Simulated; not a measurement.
NaZnP: input, output and frames of a trajectory

Theory: DFT PBE, scalar-relativistic, plane waves, PAW. Cutoff 420 eV, shifted (0.5, 0.5, 0.5 steps) 2×2×2 k-points, Fermi–Dirac smearing of 0.02 eV. The mesh is coarse. No spin polarisation.

18 atoms, starting at 1.00 times the perfect crystal's volume (space group P4/nmm, the cell as given, not relaxed at this level); Langevin thermostat at 200 K (friction 0.005 fs⁻¹), fixed cell; 49 steps of 3 fs. The run is short and not equilibrated.

Self-consistency was reached.

Command:
```bash
dft run input.yaml --threads 4 --pin off --max-ram 5120MiB --backend cpu --events-out ev --progress --plain --runs-dir out
```

Input:
```yaml
crystal:
  lattice:
    - [-4.02878405, 4.02878405, 0.0]
    - [0.0, 0.0, -6.83700378]
    - [-4.02878405, -8.0575681, 0.0]
  atoms:
    - { symbol: Na, position: [0.5, 0.35579622, 0.5] }
    - { symbol: Na, position: [0.8333333333, 0.35579622, 0.1666666667] }
    - { symbol: Na, position: [0.1666666667, 0.35579622, 0.8333333333] }
    - { symbol: Na, position: [0.0, 0.64420378, 0.5] }
    - { symbol: Na, position: [0.3333333333, 0.64420378, 0.1666666667] }
    - { symbol: Na, position: [0.6666666667, 0.64420378, 0.8333333333] }
    - { symbol: Zn, position: [0.3333333333, 0.0, 0.6666666667] }
    - { symbol: Zn, position: [0.6666666667, 0.0, 0.3333333333] }
    - { symbol: Zn, position: [0.0, 0.0, 0.0] }
    - { symbol: Zn, position: [0.1666666667, 0.0, 0.3333333333] }
    - { symbol: Zn, position: [0.5, 0.0, 0.0] }
    - { symbol: Zn, position: [0.8333333333, 0.0, 0.6666666667] }
    - { symbol: P, position: [0.0, 0.21229561, 0.5] }
    - { symbol: P, position: [0.3333333333, 0.21229561, 0.1666666667] }
    - { symbol: P, position: [0.6666666667, 0.21229561, 0.8333333333] }
    - { symbol: P, position: [0.5, 0.78770439, 0.5] }
    - { symbol: P, position: [0.8333333333, 0.78770439, 0.1666666667] }
    - { symbol: P, position: [0.1666666667, 0.78770439, 0.8333333333] }
basis:
  ecutwfc: 420
kpoints:
  mp_grid: { grid: [2, 2, 2], shift: [0.5, 0.5, 0.5] }
hamiltonian:
  xc: pbe
scf:
  occupations: { method: fermi_dirac, width: 0.02 }
  lower_state_search: "off"
  convergence: { dr2_threshold: 1.0e-07 }
output:
  forces: true
  stress: true
md:
  timestep: 3.0
  n_steps: 49
  ensemble: nvt_langevin
  temperature: 200.0
  initial_velocities: maxwell_boltzmann
  seed: 7091
  friction: 0.005
```

Output (its end):
```
...
SCF converged after 6 iterations
Free energy (F): -33373.893441 eV
Harris-Foulkes:  -33373.893441 eV  (|F-HF|=1.95e-8)
Internal energy: -33373.893441 eV  (E = F + TS)
E sigma→0 (E₀):  -33373.893441 eV
Fermi energy:    7.526759 eV
--- Per-component energies (eV) ---
  E_band       = -1072.145376
  E_kinetic    = 1935.596746
  E_local      = -20122.363017  (includes V_loc(G=0)·N_el)
  E_nonlocal   = 4569.806633
  E_hartree    = 8090.093716
  E_xc         = -1431.916269
  E_vxc        = -984.852988  (∫ρ·V_xc dr)
  E_paw        = -15953.559115  (= ΣΔE_a)
  E_vpaw       = -2650.518551  (= ΣTr[D̂ρ^β])
  E_aug_tail   = -0.002334  (compensation charges beyond the density's cutoff)
  E_ewald      = -10461.549802
  E_smearing   = -0.000000  (= −TS)
  E_closure    = 0.000000  (closes the sum)
  Σ components = -33373.893441   (vs F -33373.893441, Δ=0.00e0)
--- Forces (eV/Å), atoms counted from 1 ---
  atom   1  Na     0.16799436     0.12537995    -0.10319181
  atom   2  Na     0.07069239    -0.07539768     0.26109485
  atom   3  Na    -0.16702714    -0.21043811     0.18413946
  atom   4  Na     0.03854180     0.01199065    -0.10927414
  atom   5  Na     0.06295488     0.11008963     0.16531582
  atom   6  Na    -0.20766112    -0.20177971     0.11939375
  atom   7  Zn     0.15378126     0.22582350    -0.09854261
  atom   8  Zn    -0.23383150    -0.32125637    -0.08214989
  atom   9  Zn    -0.47877514     0.01553255     0.38597278
  atom  10  Zn     0.22909031    -0.18937758     0.45329967
  atom  11  Zn     0.03451883    -0.17288398     0.10891310
  atom  12  Zn    -0.14545017     0.34872463     0.41090841
  atom  13  P      0.65927502     0.23547566     0.43232591
  atom  14  P      0.03747555     0.23037850    -0.09188874
  atom  15  P      0.02744659    -0.12681549    -0.24925319
  atom  16  P     -0.37808624     0.02946843    -0.96586085
  atom  17  P      0.38322641     0.38923776    -0.35405409
  atom  18  P     -0.25410044    -0.42420064    -0.46714262
  max |Σ_I F_I| component: 6.57e-5 eV/Å
--- Stress (GPa, compression-positive) ---
        1.484024      -0.050309      -0.491045
       -0.050309       1.624429      -0.116284
       -0.491045      -0.116284       1.272689
  P = ⅓ Tr σ = 1.4604 GPa (14.604 kbar)
--- MD trajectory: 49 steps, t = 0.0 → 147.0 fs ---
  final state: T = 146.0 K   F+E_penalty+E_count = -33373.89344132 eV   E_kin = 0.339777 eV
```

Frames along the run (Å, eV/Å; dE is the potential energy from the first frame):

```xyz
18
Lattice="-4.029 4.029 0.000 0.000 0.000 -6.837 -4.029 -8.058 0.000" Properties=species:S:1:pos:R:3:forces:R:3 pbc="T T T" time_fs=0.00 dE_eV=0.0000 T_K=189
Na   -4.029   -2.014   -2.433    0.000    0.000   -0.026
Na   -4.029    2.014   -2.433    0.000    0.000   -0.026
Na   -4.029   -6.043   -2.433    0.000    0.000   -0.026
Na   -2.014   -4.029   -4.404    0.000    0.000    0.026
Na   -2.014    0.000   -4.404    0.000    0.000    0.026
Na   -6.043   -4.029   -4.404    0.000    0.000    0.026
Zn   -4.029   -4.029    0.000    0.000    0.000   -0.005
Zn   -4.029    0.000    0.000    0.000    0.000   -0.005
Zn    0.000    0.000    0.000    0.000    0.000   -0.005
Zn   -2.014   -2.014    0.000    0.000    0.000    0.005
Zn   -2.014    2.014    0.000    0.000    0.000    0.005
Zn   -6.043   -2.014    0.000    0.000    0.000    0.005
P    -2.014   -4.029   -1.451    0.000    0.000   -0.138
P    -2.014    0.000   -1.451    0.000    0.000   -0.138
P    -6.043   -4.029   -1.451    0.000    0.000   -0.138
P    -4.029   -2.014   -5.386    0.000    0.000    0.138
P    -4.029    2.014   -5.386    0.000    0.000    0.138
P    -4.029   -6.043   -5.386    0.000    0.000    0.138
18
Lattice="-4.029 4.029 0.000 0.000 0.000 -6.837 -4.029 -8.058 0.000" Properties=species:S:1:pos:R:3:forces:R:3 pbc="T T T" time_fs=12.00 dE_eV=0.0753 T_K=156
Na   -4.038   -1.963   -2.468   -0.031   -0.116    0.050
Na   -4.017    2.019   -2.419   -0.009   -0.003   -0.063
Na   -4.020   -6.050   -2.417   -0.043    0.042   -0.044
Na   -2.025   -3.982   -4.404    0.056   -0.058   -0.013
Na   -2.035    0.003   -4.366    0.054    0.003   -0.079
Na   -6.041   -4.054   -4.394    0.018    0.105    0.024
Zn   -4.029   -4.060    0.037    0.040    0.237   -0.174
Zn   -4.022    0.028   -0.023   -0.222   -0.180    0.119
Zn   -0.029   -0.024   -0.014    0.092    0.226    0.149
Zn   -2.000   -2.004   -0.005   -0.094   -0.252    0.069
Zn   -2.024    2.007    0.006    0.183    0.046    0.004
Zn   -6.071   -2.041   -0.018    0.208    0.277    0.194
P    -2.030   -4.029   -1.487    0.049    0.045    0.161
P    -2.032   -0.045   -1.448    0.135    0.398   -0.243
P    -6.054   -3.984   -1.433    0.022   -0.437   -0.244
P    -3.998   -2.011   -5.397   -0.171    0.137    0.054
P    -3.995    2.040   -5.374   -0.158   -0.118    0.090
P    -4.010   -6.004   -5.349   -0.130   -0.350   -0.055
18
Lattice="-4.029 4.029 0.000 0.000 0.000 -6.837 -4.029 -8.058 0.000" Properties=species:S:1:pos:R:3:forces:R:3 pbc="T T T" time_fs=27.00 dE_eV=0.2318 T_K=76
Na   -4.058   -1.900   -2.489   -0.059   -0.245    0.072
Na   -4.007    2.029   -2.419   -0.032   -0.006   -0.074
Na   -4.022   -6.073   -2.383   -0.072    0.094   -0.109
Na   -2.050   -3.929   -4.415    0.104   -0.127    0.012
Na   -2.066    0.021   -4.328    0.098   -0.017   -0.194
Na   -6.036   -4.054   -4.376    0.039    0.144    0.004
Zn   -4.035   -4.107    0.080    0.040    0.505   -0.357
Zn   -4.026    0.059   -0.051   -0.349   -0.325    0.222
Zn   -0.054   -0.039   -0.023    0.173    0.347    0.214
Zn   -1.984   -2.001   -0.003   -0.219   -0.384    0.077
Zn   -2.041    1.996    0.017    0.320    0.073   -0.005
Zn   -6.086   -2.054   -0.038    0.321    0.406    0.324
P    -2.052   -4.025   -1.513    0.071    0.057    0.346
P    -2.053   -0.081   -1.455    0.261    0.680   -0.230
P    -6.063   -3.973   -1.429    0.039   -0.663   -0.221
P    -3.984   -2.002   -5.421   -0.273    0.195    0.058
P    -3.981    2.063   -5.360   -0.239   -0.214    0.043
P    -3.994   -5.999   -5.312   -0.225   -0.519   -0.181
18
Lattice="-4.029 4.029 0.000 0.000 0.000 -6.837 -4.029 -8.058 0.000" Properties=species:S:1:pos:R:3:forces:R:3 pbc="T T T" time_fs=39.00 dE_eV=0.2987 T_K=77
Na   -4.074   -1.863   -2.505   -0.068   -0.308    0.090
Na   -4.002    2.035   -2.413   -0.068    0.004   -0.097
Na   -4.036   -6.085   -2.351   -0.056    0.110   -0.180
Na   -2.072   -3.893   -4.436    0.139   -0.185    0.093
Na   -2.092    0.037   -4.312    0.129   -0.036   -0.249
Na   -6.037   -4.048   -4.359    0.044    0.137   -0.026
Zn   -4.046   -4.140    0.113    0.016    0.660   -0.520
Zn   -4.039    0.076   -0.065   -0.326   -0.402    0.205
Zn   -0.070   -0.038   -0.019    0.231    0.365    0.165
Zn   -1.977   -2.003    0.003   -0.293   -0.319   -0.041
Zn   -2.044    1.989    0.021    0.325    0.096   -0.027
Zn   -6.089   -2.056   -0.050    0.346    0.313    0.286
P    -2.071   -4.023   -1.517    0.075    0.065    0.360
P    -2.065   -0.075   -1.467    0.293    0.606   -0.108
P    -6.068   -3.998   -1.441    0.036   -0.520   -0.033
P    -3.985   -1.998   -5.447   -0.321    0.214    0.141
P    -3.980    2.071   -5.367   -0.272   -0.240    0.125
P    -3.990   -6.012   -5.293   -0.229   -0.561   -0.184
18
Lattice="-4.029 4.029 0.000 0.000 0.000 -6.837 -4.029 -8.058 0.000" Properties=species:S:1:pos:R:3:forces:R:3 pbc="T T T" time_fs=54.00 dE_eV=0.3227 T_K=86
Na   -4.092   -1.823   -2.510   -0.051   -0.368    0.079
Na   -4.005    2.033   -2.418   -0.115    0.055   -0.081
Na   -4.058   -6.071   -2.312    0.002    0.082   -0.255
Na   -2.090   -3.862   -4.466    0.161   -0.250    0.213
Na   -2.116    0.067   -4.300    0.151   -0.093   -0.290
Na   -6.063   -4.053   -4.345    0.071    0.128   -0.022
Zn   -4.062   -4.162    0.154    0.009    0.655   -0.593
Zn   -4.069    0.087   -0.079   -0.147   -0.420    0.193
Zn   -0.081   -0.021   -0.009    0.219    0.231    0.101
Zn   -1.985   -2.007    0.005   -0.284   -0.091   -0.184
Zn   -2.036    1.983    0.032    0.219    0.081   -0.039
Zn   -6.087   -2.055   -0.053    0.306    0.171    0.231
P    -2.078   -4.018   -1.499   -0.052    0.036    0.228
P    -2.080   -0.030   -1.481    0.341    0.284    0.070
P    -6.072   -4.043   -1.434    0.015   -0.161    0.055
P    -3.992   -2.001   -5.471   -0.354    0.235    0.292
P    -3.981    2.064   -5.382   -0.366   -0.195    0.216
P    -4.005   -6.054   -5.269   -0.125   -0.380   -0.213
18
Lattice="-4.029 4.029 0.000 0.000 0.000 -6.837 -4.029 -8.058 0.000" Properties=species:S:1:pos:R:3:forces:R:3 pbc="T T T" time_fs=66.00 dE_eV=0.3201 T_K=121
Na   -4.116   -1.814   -2.488    0.011   -0.365    0.025
Na   -4.018    2.035   -2.431   -0.127    0.085   -0.042
Na   -4.079   -6.067   -2.300    0.067    0.069   -0.268
Na   -2.095   -3.865   -4.477    0.136   -0.252    0.259
Na   -2.116    0.079   -4.301    0.099   -0.142   -0.268
Na   -6.072   -4.054   -4.334    0.062    0.101   -0.018
Zn   -4.080   -4.174    0.181    0.037    0.517   -0.566
Zn   -4.098    0.084   -0.082    0.101   -0.329    0.219
Zn   -0.087    0.000    0.002    0.210    0.018    0.027
Zn   -1.993   -2.019   -0.005   -0.271    0.168   -0.178
Zn   -2.032    1.983    0.051    0.031    0.064   -0.024
Zn   -6.076   -2.054   -0.052    0.159    0.042    0.187
P    -2.079   -4.008   -1.467   -0.221   -0.065   -0.021
P    -2.087    0.025   -1.480    0.289   -0.073    0.107
P    -6.071   -4.084   -1.429   -0.028    0.179    0.102
P    -4.011   -2.002   -5.490   -0.287    0.171    0.477
P    -4.001    2.064   -5.380   -0.361   -0.207    0.189
P    -4.043   -6.116   -5.259    0.093    0.019   -0.208
18
Lattice="-4.029 4.029 0.000 0.000 0.000 -6.837 -4.029 -8.058 0.000" Properties=species:S:1:pos:R:3:forces:R:3 pbc="T T T" time_fs=81.00 dE_eV=0.3715 T_K=114
Na   -4.161   -1.838   -2.444    0.119   -0.293   -0.049
Na   -4.051    2.048   -2.447   -0.085    0.076    0.009
Na   -4.106   -6.079   -2.297    0.131    0.099   -0.245
Na   -2.104   -3.892   -4.462    0.086   -0.196    0.237
Na   -2.112    0.094   -4.306   -0.004   -0.216   -0.200
Na   -6.074   -4.031   -4.310    0.036    0.016   -0.031
Zn   -4.101   -4.175    0.210    0.099    0.254   -0.514
Zn   -4.134    0.082   -0.072    0.424   -0.233    0.213
Zn   -0.085    0.023    0.009    0.177   -0.226   -0.077
Zn   -2.013   -2.028   -0.019   -0.300    0.442   -0.044
Zn   -2.043    1.986    0.089   -0.065    0.039   -0.081
Zn   -6.048   -2.062   -0.051   -0.176   -0.008    0.131
P    -2.092   -3.998   -1.413   -0.386   -0.209   -0.414
P    -2.080    0.073   -1.469    0.056   -0.368    0.080
P    -6.065   -4.112   -1.411   -0.073    0.363    0.020
P    -4.066   -2.003   -5.503    0.056    0.108    0.754
P    -4.036    2.061   -5.385   -0.353   -0.205    0.282
P    -4.079   -6.189   -5.258    0.258    0.557   -0.070
18
Lattice="-4.029 4.029 0.000 0.000 0.000 -6.837 -4.029 -8.058 0.000" Properties=species:S:1:pos:R:3:forces:R:3 pbc="T T T" time_fs=93.00 dE_eV=0.3997 T_K=108
Na   -4.204   -1.868   -2.415    0.200   -0.220   -0.086
Na   -4.083    2.048   -2.458   -0.022    0.073    0.059
Na   -4.120   -6.077   -2.316    0.140    0.094   -0.178
Na   -2.104   -3.917   -4.423    0.035   -0.144    0.150
Na   -2.112    0.095   -4.321   -0.070   -0.254   -0.108
Na   -6.078   -4.008   -4.303    0.008   -0.051   -0.014
Zn   -4.122   -4.171    0.222    0.192    0.107   -0.452
Zn   -4.153    0.083   -0.054    0.526   -0.196    0.190
Zn   -0.081    0.032    0.012    0.187   -0.366   -0.165
Zn   -2.039   -2.029   -0.029   -0.290    0.543    0.097
Zn   -2.051    1.986    0.114   -0.146    0.052   -0.155
Zn   -6.021   -2.069   -0.038   -0.472    0.033    0.062
P    -2.114   -3.996   -1.380   -0.356   -0.290   -0.565
P    -2.067    0.082   -1.451   -0.170   -0.426   -0.019
P    -6.058   -4.108   -1.395   -0.137    0.308   -0.084
P    -4.106   -2.011   -5.480    0.336    0.131    0.840
P    -4.064    2.063   -5.384   -0.316   -0.237    0.303
P    -4.102   -6.224   -5.270    0.356    0.844    0.125
18
Lattice="-4.029 4.029 0.000 0.000 0.000 -6.837 -4.029 -8.058 0.000" Properties=species:S:1:pos:R:3:forces:R:3 pbc="T T T" time_fs=108.00 dE_eV=0.3114 T_K=116
Na   -4.240   -1.905   -2.378    0.254   -0.117   -0.135
Na   -4.119    2.055   -2.484    0.037    0.041    0.158
Na   -4.118   -6.058   -2.343    0.059    0.058   -0.086
Na   -2.109   -3.945   -4.377    0.006   -0.106    0.035
Na   -2.109    0.073   -4.354   -0.117   -0.223   -0.011
Na   -6.076   -3.969   -4.307   -0.035   -0.128    0.020
Zn   -4.148   -4.162    0.220    0.327    0.108   -0.318
Zn   -4.161    0.085   -0.034    0.341   -0.192    0.143
Zn   -0.076    0.033    0.015    0.114   -0.374   -0.141
Zn   -2.079   -2.024   -0.045   -0.216    0.467    0.240
Zn   -2.063    1.992    0.129   -0.238    0.034   -0.179
Zn   -6.007   -2.082   -0.025   -0.499    0.282    0.214
P    -2.170   -3.998   -1.381   -0.046   -0.301   -0.347
P    -2.073    0.073   -1.446   -0.254   -0.280    0.004
P    -6.062   -4.067   -1.382   -0.218   -0.010   -0.179
P    -4.118   -2.013   -5.401    0.279    0.146    0.425
P    -4.107    2.062   -5.360   -0.136   -0.226    0.036
P    -4.118   -6.215   -5.270    0.341    0.822    0.122
18
Lattice="-4.029 4.029 0.000 0.000 0.000 -6.837 -4.029 -8.058 0.000" Properties=species:S:1:pos:R:3:forces:R:3 pbc="T T T" time_fs=120.00 dE_eV=0.2492 T_K=198
Na   -4.258   -1.942   -2.353    0.269   -0.031   -0.147
Na   -4.138    2.060   -2.503    0.050    0.002    0.224
Na   -4.119   -6.027   -2.369   -0.019   -0.015    0.002
Na   -2.110   -3.976   -4.346   -0.007   -0.077   -0.044
Na   -2.111    0.047   -4.380   -0.096   -0.141    0.043
Na   -6.073   -3.934   -4.324   -0.072   -0.191    0.067
Zn   -4.156   -4.144    0.212    0.385    0.134   -0.174
Zn   -4.162    0.093   -0.010    0.103   -0.281    0.075
Zn   -0.074    0.025    0.012    0.008   -0.211    0.067
Zn   -2.117   -2.016   -0.057   -0.150    0.255    0.307
Zn   -2.073    2.001    0.126   -0.196   -0.011   -0.056
Zn   -6.010   -2.094   -0.013   -0.377    0.524    0.443
P    -2.226   -4.021   -1.402    0.298   -0.155   -0.023
P    -2.086    0.057   -1.438   -0.248   -0.114   -0.004
P    -6.076   -4.042   -1.364   -0.255   -0.235   -0.292
P    -4.101   -2.011   -5.315    0.057    0.148   -0.145
P    -4.155    2.042   -5.342    0.105   -0.066   -0.185
P    -4.106   -6.166   -5.246    0.144    0.465   -0.159
18
Lattice="-4.029 4.029 0.000 0.000 0.000 -6.837 -4.029 -8.058 0.000" Properties=species:S:1:pos:R:3:forces:R:3 pbc="T T T" time_fs=135.00 dE_eV=0.3231 T_K=186
Na   -4.266   -2.011   -2.331    0.231    0.076   -0.112
Na   -4.168    2.069   -2.520    0.057   -0.051    0.290
Na   -4.126   -5.985   -2.405   -0.111   -0.147    0.117
Na   -2.101   -4.020   -4.310    0.009   -0.023   -0.128
Na   -2.121    0.010   -4.410   -0.020    0.005    0.107
Na   -6.048   -3.913   -4.350   -0.160   -0.228    0.127
Zn   -4.148   -4.113    0.195    0.329    0.172   -0.057
Zn   -4.158    0.090    0.024   -0.140   -0.322    0.022
Zn   -0.059    0.012    0.000   -0.290   -0.049    0.307
Zn   -2.176   -2.006   -0.071    0.030   -0.039    0.390
Zn   -2.095    2.013    0.124   -0.047   -0.118    0.079
Zn   -6.027   -2.085    0.020   -0.231    0.560    0.520
P    -2.273   -4.062   -1.436    0.588    0.075    0.363
P    -2.128    0.028   -1.424   -0.074    0.107   -0.021
P    -6.109   -4.039   -1.344   -0.135   -0.228   -0.339
P    -4.064   -2.010   -5.208   -0.217    0.105   -0.799
P    -4.205    2.011   -5.322    0.316    0.167   -0.415
P    -4.073   -6.084   -5.223   -0.135   -0.063   -0.454
18
Lattice="-4.029 4.029 0.000 0.000 0.000 -6.837 -4.029 -8.058 0.000" Properties=species:S:1:pos:R:3:forces:R:3 pbc="T T T" time_fs=147.00 dE_eV=0.4055 T_K=146
Na   -4.260   -2.053   -2.317    0.168    0.125   -0.103
Na   -4.196    2.062   -2.511    0.071   -0.075    0.261
Na   -4.124   -5.971   -2.426   -0.167   -0.210    0.184
Na   -2.102   -4.037   -4.301    0.039    0.012   -0.109
Na   -2.138   -0.020   -4.432    0.063    0.110    0.165
Na   -6.042   -3.919   -4.352   -0.208   -0.202    0.119
Zn   -4.134   -4.091    0.192    0.154    0.226   -0.099
Zn   -4.156    0.076    0.057   -0.234   -0.321   -0.082
Zn   -0.050    0.003   -0.004   -0.479    0.016    0.386
Zn   -2.230   -2.003   -0.087    0.229   -0.189    0.453
Zn   -2.112    2.023    0.117    0.035   -0.173    0.109
Zn   -6.049   -2.056    0.055   -0.145    0.349    0.411
P    -2.284   -4.094   -1.443    0.659    0.235    0.432
P    -2.155    0.010   -1.411    0.037    0.230   -0.092
P    -6.134   -4.039   -1.343    0.027   -0.127   -0.249
P    -4.047   -2.004   -5.167   -0.378    0.029   -0.966
P    -4.232    1.983   -5.328    0.383    0.389   -0.354
P    -4.063   -6.026   -5.220   -0.254   -0.424   -0.467
```

Wall times with 18 atoms in the input: PBE single point, 2.6 s; PBE dynamics run, 90 s. They ran on 4 threads (processor not recorded). This isn't a like-for-like benchmark. The program was a development build.
